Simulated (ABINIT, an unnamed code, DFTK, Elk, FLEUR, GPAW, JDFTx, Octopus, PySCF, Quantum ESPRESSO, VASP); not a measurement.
# One calculation of AlN, 12 ways

```
Al N
1.0
     0.00000    2.18399    2.18399
     2.18399    0.00000    2.18399
     2.18399    2.18399    0.00000
Al N
1 1
Direct
  0.00000 0.00000 0.00000
  0.25000 0.25000 0.25000
```

Measurements of this composition are mostly on another form, of space group No. 186.

Alike in all runs: functional PBE; k mesh 10 × 10 × 10; occupations fermi-dirac, width 0.05 eV; no spin polarisation; no spin-orbit coupling. Pressure is positive in compression and, in plane waves, holds the error of the finite cutoff, which the unnamed code's Pulay term estimates and takes out.

```
                                 program and potentials  plane-wave cutoff (eV)                             notes  band gap (eV)  pressure (GPa)
           DFTK, PseudoDojo SR PBE 0.4.1 standard (PBE)                    1143                                 -           3.32            4.49
             GPAW, GPAW PAW data sets (gpaw-data 1.2.1)                     800                                 -           3.31            5.77
                  JDFTx, PseudoDojo-SR-PBE-0.5-standard                    1143                                 -           3.32            4.49
                             FLEUR, all-electron, FLAPW                       -                                 -           3.32               -
PySCF, DZVP-MOLOPT-SR/GTH-PBE (potentials made for PBE)                       -                      atomic basis           3.32               -
          Octopus, pseudodojo_pbe (PseudoDojo 0.5, PBE)                       -                                 -           3.32               -
                 unnamed, unnamed-code PAW (earlier soft set)                     420  Pulay term of +0.27 GPa included           3.32            4.78
        unnamed, all-electron LAPW, scalar-relativistic                       -                                 -           3.32            4.76
                               ABINIT, JTH PAW PBE v2.0                     707                                 -           3.30            5.35
                      VASP, PBE PAW files Al, N, 520 eV                     520                                 -           3.32            4.60
              Quantum ESPRESSO, SSSP 1.3 efficiency PBE                     816                                 -           3.32            4.99
                  Elk, all-electron APW+lo, large basis                       -                                 -           3.32               -
```

The band gap spans 3.30 (ABINIT, JTH PAW PBE v2.0) to 3.32 eV (unnamed code, unnamed-code PAW (earlier soft set)), with all-electron results at 3.32. The pressure spans 4.49 (JDFTx, PseudoDojo-SR-PBE-0.5-standard) to 5.77 GPa (GPAW, GPAW PAW data sets (gpaw-data 1.2.1)), with all-electron results at 4.76. The gap is indirect and read on the mesh alone. Rows in atomic bases carry the error of their basis and grid, which can be large.

Differences between rows come from potentials, basis sets and numerical settings, since the functional is the same but for its coding. Runs on potential files found faulty are left out.

Cost: PBE single point in the unnamed code (2 runs), 0.77 to 15 s each on one thread. The times give a sense of scale. The hosts were shared, so the times are rough. The unnamed code was a development build. Quantum ESPRESSO was version 7.5.
